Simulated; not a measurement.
Electric field gradients in Li4HN

Level of theory: DFT PBEsol, scalar-relativistic, plane waves, PAW. Settings: 420 eV plane-wave cutoff, Γ-centred 8×8×8 mesh, fixed occupations. No spin polarisation.

Equilibrium structure at this level:
```
Li H N
1.0
    -2.40564    2.40564    4.90549
     2.40564   -2.40564    4.90549
     2.40564    2.40564   -4.90549
Li H N
8 2 2
Direct
  0.70059 0.59929 0.48425
  0.34929 0.36504 0.39870
  0.11504 0.21634 0.51575
  0.96634 0.95059 0.60130
  0.04941 0.65071 0.01575
  0.40071 0.88496 0.10130
  0.63496 0.03366 0.98425
  0.78366 0.29941 0.89870
  0.25000 0.75000 0.50000
  0.50000 0.50000 0.00000
  0.75000 0.25000 0.50000
  0.00000 0.00000 0.00000
```

Question: Give V_zz (10²¹ V/m²) and the asymmetry η at each distinct site.

Answer:
| atom | V_zz | η |
| --- | --- | --- |
| Li (atom 1) | -0.387 | 0.85 |
| H (atom 9) | -0.111 | 0.00 |
| N (atom 11) | -0.932 | 0.00 |

Cost: 1 run of about 0.16 core-minutes, on Arm Neoverse V2 (shared hosts).